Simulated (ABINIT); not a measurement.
# PdPt (P1) in ABINIT: single point with PBEsol

Aim: the single point of PdPt with PBEsol.

Everything below comes from runs of ABINIT 10.8.3 (patched build). Logs are shortened: lines on timing, memory, paths and dates and some standing lists are left out, and cuts for length are marked. The log counts tension as positive stress, the text compression.

## 1. The cell of the first run

The typed cell holds 2 atoms: a = 4.832 Å, b = 4.832 Å, c = 4.832 Å, α = 33.27°, β = 33.27°, γ = 33.27°.

The cell comes from a database or a generator and needn't be the stable form of this composition.

## 2. Single point, PBEsol (atoms moved at random, drawn with an rms of 0.05 Å)

The input, run.abi:

```
# Pseudopotentials
pp_dirpath "./"
pseudos "Pt.upf, Pd.upf"

# Structure
acell 4.8320469961 4.8320469961 4.8320469961 Angstrom
rprim
     0.2862971529     0.1652937383     0.9437753548
    -0.2862971529     0.1652937383     0.9437753548
     0.0000000000    -0.3305874766     0.9437753548
ntypat 2
znucl 78 46
natom 2
typat 1 2
xred
     0.5014910000     0.4991010000     0.5049460000
    -0.0127130000     0.0100500000     0.0033890000
chkprim 0
chksymtnons 0
tolsym 1.0e-6

# Plane-wave basis
ecut 1142.878222 eV

# k points
kptopt 1
ngkpt 11 11 11
nshiftk 1
shiftk 0.0 0.0 0.0

# Exchange and correlation
ixc -116133

# Bands and occupations
nband 22
occopt 3
tsmear 0.00183747

# SCF cycle
nstep 100
tolvrs 1.0e-10

# Output
iomode 3
prtwf 0
prteig 0
prtebands 0
enunit 2
prtden 1
prtvha 1
prtvclmb 1
prtpot 1
prtelf 1
```

Potentials or basis: PseudoDojo NC SR PBEsol v0.4.1 standard.

The run is started by

```console
$ abinit run.abi > log 2>&1
```

run.abo:

```text
.Version 10.8.3 of ABINIT
 Symmetries : space group P1 (#  1); Bravais aP (primitive triclinic)
================================================================================
 Values of the parameters that define the memory need of the present run
     intxc =       0    ionmov =       0      iscf =       7    lmnmax =       8
     lnmax =       8     mgfft =      54  mpssoang =       4    mqgrid =    3001
     natom =       2  nloc_mem =       1    nspden =       1   nspinor =       1
    nsppol =       1      nsym =       1    n1xccc =    2501    ntypat =       2
    occopt =       3   xclevel =       2
       mpw =        2689          nfft =      157464          nkpt =         666
================================================================================
================================================================================

--------------------------------------------------------------------------------
------------- Echo of variables that govern the present computation ------------
--------------------------------------------------------------------------------
 -outvars: echo values of preprocessed input variables --------
            acell      9.1312454501E+00  9.1312454501E+00  9.1312454501E+00 Bohr
              amu      1.95080000E+02  1.06420000E+02
          chkprim           0
      chksymtnons           0
             ecut      4.20000000E+01 Hartree
           enunit           2
                       outvar_i_n : Printing only first  50 k-points.
              ixc     -116133
                       outvar_i_n : Printing only first  50 k-points.
         kptrlatt       11    0    0      0   11    0      0    0   11
          kptrlen      5.75134906E+01
            natom           2
            nband          22
            ngfft          54      54      54
             nkpt         666
            nstep         100
             nsym           1
           ntypat           2
                       prtocc : prtvol=0, do not print more k-points.
           occopt           3
        prtebands           0
           prteig           0
           prtelf           1
           prtpot           1
         prtvclmb           1
           prtvha           1
            prtwf           0
            rprim      2.8629715290E-01  1.6529373830E-01  9.4377535480E-01
                      -2.8629715290E-01  1.6529373830E-01  9.4377535480E-01
                       0.0000000000E+00 -3.3058747660E-01  9.4377535480E-01
          spgroup           1
           tolsym      1.00000000E-06
           tolvrs      1.00000000E-10
           tsmear      1.83747000E-03 Hartree
            typat      1  2
                       outvars : Printing only first  50 k-points.
           xangst      3.3063291014E-03 -7.4279761381E-03  6.8658056139E+00
                      -3.1490363739E-02 -7.5405938409E-03  3.3108263463E-03
            xcart      6.2480564838E-03 -1.4036840571E-02  1.2974492244E+01
                      -5.9508163071E-02 -1.4249657186E-02  6.2565550449E-03
             xred      5.0149100000E-01  4.9910100000E-01  5.0494600000E-01
                      -1.2713000000E-02  1.0050000000E-02  3.3890000000E-03
            znucl       78.00000   46.00000

================================================================================

 chkinp: Checking input parameters for consistency.

================================================================================
== DATASET  1 ==================================================================

--- !DatasetInfo
iteration_state: {dtset: 1, }
dimensions: {natom: 2, nkpt: 666, mband: 22, nsppol: 1, nspinor: 1, nspden: 1, mpw: 2689, }
cutoff_energies: {ecut:  42.0, pawecutdg:  -1.0, }
electrons: {nelect:   3.60000000E+01, charge:   0.00000000E+00, occopt:   3.00000000E+00, tsmear:   1.83747000E-03, }
meta: {optdriver: 0, ionmov: 0, optcell: 0, iscf: 7, paral_kgb: 0, }
...

 Real(R)+Recip(G) space primitive vectors, cartesian coordinates (Bohr,Bohr^-1):
 R(1)=  2.6142496  1.5093377  8.6178444  G(1)=  0.1912595  0.1104237  0.0386794
 R(2)= -2.6142496  1.5093377  8.6178444  G(2)= -0.1912595  0.1104237  0.0386794
 R(3)=  0.0000000 -3.0186754  8.6178444  G(3)=  0.0000000 -0.2208474  0.0386794
 Unit cell volume ucvol=  2.0402499E+02 bohr^3
 Angles (23,13,12)=  3.32728025E+01  3.32728025E+01  3.32728025E+01 degrees

 getcut: wavevector=  0.0000  0.0000  0.0000  ngfft=  54  54  54
         ecut(hartree)=     42.000   => boxcut(ratio)=   2.02825

--- Pseudopotential description ------------------------------------------------
- pspini: atom type   1  psp file is ./Pt.upf
12 -116133 3 -1 1358                          pspcod,pspxc,lmax,lloc,mmax
     nproj     2     2     2     2

- pspini: atom type   2  psp file is ./Pd.upf
12 -116133 2 -1 1238                          pspcod,pspxc,lmax,lloc,mmax
     nproj     2     2     2     0

   1.89764781E+03                                ecore*ucvol(ha*bohr**3)
--------------------------------------------------------------------------------

================================================================================

--- !BeginCycle
iteration_state: {dtset: 1, }
solver: {iscf: 7, nstep: 100, nline: 4, wfoptalg: 0, }
tolerances: {tolvrs: 1.00E-10, }
...

     iter   Etot(hartree)      deltaE(h)  residm     vres2
 ETOT  1  -264.65531343369    -2.647E+02 5.478E-01 1.545E+04
 ETOT  2  -263.20431852454     1.451E+00 1.732E-01 6.586E+04
 ETOT  3  -265.27837128138    -2.074E+00 5.560E-02 3.735E+03
 ETOT  4  -265.40925671265    -1.309E-01 6.045E-02 3.508E+02
 ETOT  5  -265.42047108950    -1.121E-02 2.342E-02 1.979E+01
 ETOT  6  -265.42119553584    -7.244E-04 7.167E-03 1.283E+00
 ETOT  7  -265.42122889409    -3.336E-05 5.456E-03 2.922E-01
 ETOT  8  -265.42123578100    -6.887E-06 2.802E-03 6.674E-02
 ETOT  9  -265.42123793094    -2.150E-06 1.710E-03 1.613E-04
 ETOT 10  -265.42123793628    -5.333E-09 9.545E-04 8.081E-06
 ETOT 11  -265.42123793653    -2.520E-10 1.575E-03 1.395E-08
 ETOT 12  -265.42123793653    -5.116E-13 1.504E-03 7.853E-09
 ETOT 13  -265.42123793653    -4.377E-12 1.191E-03 7.255E-12

 At SCF step   13       vres2   =  7.25E-12 < tolvrs=  1.00E-10 =>converged.

 Compute ELF
--------------------------------------------------------------------------------

 Compute kinetic energy density

 Compute gradient of the electron density
 Electron Localization Function (ELF) [min:0;max:1]
)     Maximum=    8.0281E-01  at reduced coord.    0.9074    0.9444    0.2037
)     Minimum=    1.5188E-04  at reduced coord.    0.9815    0.0185    0.0000
   Integrated=    6.2567E+01

--------------------------------------------------------------------------------
 End of ELF section

 Cartesian components of stress tensor (hartree/bohr^3)
  sigma(1 1)=  1.87400225E-04  sigma(3 2)=  1.06885606E-06
  sigma(2 2)=  1.87310806E-04  sigma(3 1)= -1.97710311E-06
  sigma(3 3)=  2.34594629E-04  sigma(2 1)=  1.22159448E-06

--- !ResultsGS
iteration_state: {dtset: 1, }
comment   : Summary of ground state results
lattice_vectors:
- [  2.6142496,   1.5093377,   8.6178444, ]
- [ -2.6142496,   1.5093377,   8.6178444, ]
- [  0.0000000,  -3.0186754,   8.6178444, ]
lattice_lengths: [   9.13125,    9.13125,    9.13125, ]
lattice_angles: [ 33.273,  33.273,  33.273, ] # degrees, (23, 13, 12)
lattice_volume:   2.0402499E+02
convergence: {deltae: -4.377E-12, res2:  7.255E-12, residm:  1.191E-03, diffor: null, }
etotal    :  -2.65421238E+02
entropy   :   0.00000000E+00
fermie    :   5.17170592E-01
cartesian_stress_tensor: # hartree/bohr^3
- [  1.87400225E-04,   1.22159448E-06,  -1.97710311E-06, ]
- [  1.22159448E-06,   1.87310806E-04,   1.06885606E-06, ]
- [ -1.97710311E-06,   1.06885606E-06,   2.34594629E-04, ]
pressure_GPa:  -5.9755E+00
xred      :
- [  5.0149E-01,   4.9910E-01,   5.0495E-01, Pt]
- [ -1.2713E-02,   1.0050E-02,   3.3890E-03, Pd]
cartesian_forces: # hartree/bohr
- [ -1.71498025E-03,   3.06536968E-06,  -4.53131889E-03, ]
- [  1.71498025E-03,  -3.06536968E-06,   4.53131889E-03, ]
force_length_stats: {min:   4.84499923E-03, max:   4.84499923E-03, mean:   4.84499923E-03, }
...

 Integrated electronic density in atomic spheres:
 ------------------------------------------------
 Atom  Sphere_radius  Integrated_density
    1        2.00000         14.44404678
    2        2.00000         15.23124547
================================================================================

 ----iterations are completed or convergence reached----

 Mean square residual over all n,k,spin=   40.809E-08; max=  11.914E-04
 reduced coordinates (array xred) for    2 atoms
       0.501491000000      0.499101000000      0.504946000000
      -0.012713000000      0.010050000000      0.003389000000
 rms dE/dt=  3.9221E-02; max dE/dt=  4.3529E-02; dE/dt below (all hartree)
    1       0.043529115217      0.034562348402      0.039059618157
    2      -0.043528806607     -0.034562027881     -0.039059290965

 cartesian coordinates (angstrom) at end:
    1      0.00330632910141    -0.00742797613813     6.86580561394767
    2     -0.03149036373869    -0.00754059384087     0.00331082634628

 cartesian forces (hartree/bohr) at end:
    1     -0.00171498024849     0.00000306536968    -0.00453131889212
    2      0.00171498024849    -0.00000306536968     0.00453131889212
 frms,max,avg= 2.7972616E-03 4.5313189E-03   1.139E-09  1.394E-09 -1.850E-08 h/b

 cartesian forces (eV/Angstrom) at end:
    1     -0.08818783011805     0.00015762764684    -0.23300978598536
    2      0.08818783011805    -0.00015762764684     0.23300978598536
 frms,max,avg= 1.4384098E-01 2.3300979E-01   5.857E-08  7.169E-08 -9.511E-07 e/A
 length scales=  9.131245450144  9.131245450144  9.131245450144 bohr
              =  4.832046996100  4.832046996100  4.832046996100 angstroms
 Fermi (or HOMO) energy (hartree) =   0.51717   Average Vxc (hartree)=  -0.52472
 Eigenvalues (hartree) for nkpt= 666  k points:
 kpt#   1, nband= 22, wtk=  0.00075, kpt=  0.0000  0.0000  0.0000 (reduced coord)
  -3.10213   -2.57381   -1.41358   -1.40927   -1.40924   -1.31705   -1.30859   -1.30856
   0.18972    0.29501    0.38937    0.38941    0.39833    0.40767    0.40772    0.46740
   0.46763    0.51806    0.51827    0.52362    0.75291    1.07252
      occupation numbers for kpt#   1
   2.00000    2.00000    2.00000    2.00000    2.00000    2.00000    2.00000    2.00000
   2.00000    2.00000    2.00000    2.00000    2.00000    2.00000    2.00000    2.00000
   2.00000    0.76156    0.71029    0.05805    0.00000    0.00000
 prteigrs : prtvol=0 or 1, do not print more k-points.

 Fermi (or HOMO) energy (eV) =  14.07293   Average Vxc (eV)= -14.27828
 Eigenvalues (   eV  ) for nkpt= 666  k points:
 kpt#   1, nband= 22, wtk=  0.00075, kpt=  0.0000  0.0000  0.0000 (reduced coord)
 -84.41338  -70.03703  -38.46554  -38.34812  -38.34730  -35.83872  -35.60863  -35.60782
   5.16267    8.02770   10.59537   10.59634   10.83904   11.09322   11.09450   12.71857
  12.72480   14.09724   14.10275   14.24844   20.48780   29.18469
 prteigrs : prtvol=0 or 1, do not print more k-points.

--- !EnergyTerms
iteration_state     : {dtset: 1, }
comment             : Components of total free energy in Hartree
kinetic             :  8.26843742451336E+01
hartree             :  4.52094979205371E+01
xc                  : -4.41107926303118E+01
Ewald energy        : -2.00258156149434E+02
psp_core            :  9.30105576655799E+00
local_psp           : -1.67272731426657E+02
non_local_psp       :  9.02683361063720E+00
internal            : -2.65419918663537E+02
'-kT*entropy'       : -1.31927299576475E-03
total_energy        : -2.65421237936533E+02
total_energy_eV     : -7.22247982337742E+03
band_energy         : -1.96142870048279E+01
...

 Cartesian components of stress tensor (hartree/bohr^3)
  sigma(1 1)=  1.87400225E-04  sigma(3 2)=  1.06885606E-06
  sigma(2 2)=  1.87310806E-04  sigma(3 1)= -1.97710311E-06
  sigma(3 3)=  2.34594629E-04  sigma(2 1)=  1.22159448E-06

-Cartesian components of stress tensor (GPa)         [Pressure= -5.9755E+00 GPa]
- sigma(1 1)=  5.51350498E+00  sigma(3 2)=  3.14468311E-02
- sigma(2 2)=  5.51087419E+00  sigma(3 1)= -5.81683818E-02
- sigma(3 3)=  6.90201228E+00  sigma(2 1)=  3.59405505E-02

== END DATASET(S) ==============================================================
================================================================================

 -outvars: echo values of variables after computation  --------
            acell      9.1312454501E+00  9.1312454501E+00  9.1312454501E+00 Bohr
           etotal     -2.6542123794E+02
            fcart     -1.7149802485E-03  3.0653696841E-06 -4.5313188921E-03
                       1.7149802485E-03 -3.0653696841E-06  4.5313188921E-03
            rprim      2.8629715290E-01  1.6529373830E-01  9.4377535480E-01
                      -2.8629715290E-01  1.6529373830E-01  9.4377535480E-01
                       0.0000000000E+00 -3.3058747660E-01  9.4377535480E-01
           strten      1.8740022510E-04  1.8731080636E-04  2.3459462929E-04
                       1.0688560633E-06 -1.9771031111E-06  1.2215944822E-06
           xangst      3.3063291014E-03 -7.4279761381E-03  6.8658056139E+00
                      -3.1490363739E-02 -7.5405938409E-03  3.3108263463E-03
             xred      5.0149100000E-01  4.9910100000E-01  5.0494600000E-01
                      -1.2713000000E-02  1.0050000000E-02  3.3890000000E-03
 Calculation completed.
```

Run time: 61 min. Hardware: 1 thread of Arm Neoverse V1, shared host; peak memory 0.7 GiB.

What came out:

| Item | Value |
| --- | --- |
| Free energy | -7222.4798 eV |
| Pressure | -6.0 GPa |
| Largest force | 0.249 eV/Å |
| Band gap on the k mesh | none (metal or under the smearing width) |
| Valence electrons inside the program's atomic spheres | Pt 14.44; Pd 15.23 |

Forces on the atoms (eV/Å):
```
Pt  -0.088  0.000 -0.233
Pd   0.088  0.000  0.233
```

Levels at points of the mesh, in eV from the Fermi level:
```
           k point  band 16  band 17  band 18  band 19  band 20  band 21
(0.00, 0.00, 0.00)    -1.35    -1.35     0.02     0.03     0.18     6.41
```
